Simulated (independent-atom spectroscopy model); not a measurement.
# Simulated characterisation of CuBiS₂

Density 6.407 g/cm³ (from a cell in the Crystallography Open Database); formula mass 337 g/mol; mass fractions Cu 18.9 %, Bi 62.1 %, S 19.1 %.

**Ion backscattering.** Calculated for a thin film: kinematic factor at the mean atomic weight, Rutherford cross section in the laboratory frame with L'Ecuyer screening, area = atoms × cross section. Energy loss, isotope splitting and nuclear resonances are left out, resolution is ideal, and atoms about as light as the ion give no peak.

Conditions: 3 MeV ⁷Li ions, scattering angle 165°.

```tsv
energy (keV)	assignment	relative intensity	kinematic factor	cross section (b/sr)
1251	S	6.9	0.4169	0.312
1940	Cu	12.1	0.6467	1.10
2629	Bi	100.0	0.8763	9.05
```

**Neutron scattering length density.** Calculated from tabulated bound coherent scattering lengths (real part) and cross sections, with absorption scaled as 1/v; nuclear scattering only.

Wavelength 0.5 Å.

```
Scattering length density                                : 2.51 × 10⁻⁶ Å⁻²
Critical q                                               : 0.0112 Å⁻¹
Absorption coefficient                                   : 0.0155 cm⁻¹
Incoherent coefficient                                   : 0.00656 cm⁻¹
N × coherent cross section (no crystal structure)        : 0.214 cm⁻¹
1/e length, absorption and incoherent                    : 453 mm
X-ray scattering length density at Cu Kα (rₑNΣf₁, Henke) : 44.9 × 10⁻⁶ Å⁻²
```
